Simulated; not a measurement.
The system is YbAs.

```xyz
2
Lattice="0.0000 2.8490 2.8490 2.8490 0.0000 2.8490 2.8490 2.8490 0.0000" Properties=species:S:1:pos:R:3 pbc="T T T"
Yb    0.0000    0.0000    0.0000
As    2.8490    2.8490    2.8490
```

| Property | Result |
| --- | --- |
| Program | unnamed code |
| Task | relaxation of cell and atoms |
| Functional | PBEsol |
| Dispersion | D4 |
| Potentials or basis | built-in PAW |
| Cutoff | 420 eV (not typed: the program's choice for these potentials) |
| k mesh | 8 × 8 × 8 |
| Occupations | fermi-dirac, width 0.05 eV |
| Spin | collinear spin, ferromagnetic start |
| Starting moments | [1.0, 0.0] μB |

At the start: volume 23.12 Å³/atom.

Question: How do energy, volume and symmetry change on relaxing?

Answer: It ends after 4 steps and the volume is 22.62 Å³/atom (-2.2 %); space group Fm-3m (No. 225, to 0.05 Å); moment 0.00 μB per cell.

Step by step:
```csv
step,energy change (eV),largest force (eV/Å),volume (Å³)
1,0.0000,0.0000,46.25
2,-0.0024,0.0000,44.48
3,-0.0050,0.0000,45.24
4,-0.0048,0.0000,45.24
```

Final structure:
```
Yb As
1.0
     0.00000    2.82822    2.82822
     2.82822    0.00000    2.82822
     2.82822    2.82822    0.00000
Yb As
1 1
Direct
  0.00000 0.00000 0.00000
  0.50000 0.50000 0.50000
```

Caveat: the plane-wave basis is chosen anew once the cell has moved, so the energies of steps on either side of that aren't comparable; without U or exact exchange the f levels are misplaced, which can shift volumes; pairwise dispersion overbinds metals, which lowers pressure and volume; the PAW data sets come from PBE, with cores solved anew for the run's functional, which leaves a small shift of forces and pressure; the starting moments weren't kept.

The PBEsol+D4 cell relaxation behind this (2 atoms in its input) took 14 s of wall time on 2 threads of Arm Neoverse V1, with a peak memory of 0.38 GiB. Command: `dft run input.yaml --threads 2 --pin off --max-ram 5632MiB --backend cpu --events-out ev --progress --plain --runs-dir out`. The host was shared, and the program was a development build.
